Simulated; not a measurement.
GeSe2: C on a Ge site

Computed with DFT PBE, scalar-relativistic, plane waves, PAW. Settings: 420 eV cutoff, 2×2×2 k-mesh, Gaussian smearing of 0.01 eV, collinear spin in charge +1, -1 alone.

Host crystal, relaxed:

```xyz
6
Lattice="-3.0337 3.0337 4.8257 3.0337 -3.0337 4.8257 3.0337 3.0337 -4.8257" Properties=species:S:1:pos:R:3 pbc="T T T"
Ge    0.0000    0.0000    4.8257
Ge    3.0337    0.0000    2.4128
Se    1.4180   -1.5168    6.0322
Se    1.5169    1.6157   -1.2065
Se    1.6157    4.5505    1.2065
Se    1.5168    1.4180    3.6191
```

Supercell of 48 atoms, rows in host cell vectors: 0 2 2; -2 0 -2; 0 -2 0. Atoms relax at the host's cell, keeping the symmetry that the supercell leaves at the site. The cell is small, so energies carry finite-size errors of tenths of an eV. The host's Kohn–Sham gap is 1.62 eV.

Starting moments were lost in some runs.

Defect: C on a Ge site at (0.500, 0.500, 0.000) of the host cell, charge 0.

(1) Give the relaxed supercell.

Answers

(1)
```xyz
48
Lattice="12.1349 0.0000 0.0000 0.0000 -12.1349 0.0000 -6.0674 6.0674 -9.6514" Properties=species:S:1:pos:R:3 pbc="T T T"
C     9.1012   -3.0337    0.0000
Ge    6.0677    0.0583   -4.8674
Ge    3.0337   -3.0337   -0.0358
Ge   -0.0583    0.0002   -4.7840
Ge    9.1012   -9.1012    0.0358
Ge    6.1258   -6.0677   -4.7840
Ge    3.0337   -9.1012    0.0000
Ge   -0.0002   -6.1258   -4.8674
Ge   -0.1317   -3.1150   -2.3335
Ge   -3.0441    0.0166   -7.2638
Ge    6.1992   -2.9525   -2.3335
Ge    2.9525    0.1317   -7.3179
Ge   -0.0166   -9.1115   -2.3876
Ge   -3.0233   -6.0841   -7.2638
Ge    6.0841   -9.0908   -2.3876
Ge    3.1150   -6.1992   -7.3179
Se    1.2702   -1.5189   -3.4752
Se   -1.6152    1.5149   -8.4836
Se    7.5137   -1.4471   -3.6662
Se    4.2198    1.7675   -8.6502
Se    1.4052   -7.6178   -3.6218
Se   -1.6074   -4.5443   -8.4447
Se    7.5365   -7.5930   -3.5779
Se    4.4749   -4.5528   -8.4288
Se   -1.5504   -1.4052   -6.0295
Se    1.5146   -4.4749   -1.2226
Se    4.5485   -1.2702   -6.1762
Se    7.8349   -4.2198   -1.0011
Se   -1.5255   -7.5365   -6.0735
Se    1.5231  -10.5274   -1.2067
Se    4.6204   -7.5137   -5.9851
Se    7.5823  -10.5196   -1.1678
Se    1.8477    4.2999   -8.6502
Se    4.6623    1.5504   -3.6218
Se   -4.4522    4.5526   -8.4836
Se   -1.4691    1.5255   -3.5779
Se    1.5926   -1.5146   -8.4288
Se    4.7972   -4.5485   -3.4752
Se   -4.4600   -1.5231   -8.4447
Se   -1.4463   -4.6204   -3.6662
Se   10.3674   -1.8477   -1.0011
Se    7.5930    1.4691   -6.0735
Se    4.5528   -1.5926   -1.2226
Se    1.4471    1.4463   -5.9851
Se   10.6200   -7.6827   -1.1678
Se    7.6178   -4.6623   -6.0295
Se    4.5443   -7.6749   -1.2067
Se    1.5189   -4.7972   -6.1762
```
Around the defect: 4 Se at 2.00 Å. The run ended with a moment of 0.00 μB (no spin polarisation).

Cost: 4 runs of about 2.3 core-hours in all, on Arm Neoverse V1 (shared hosts).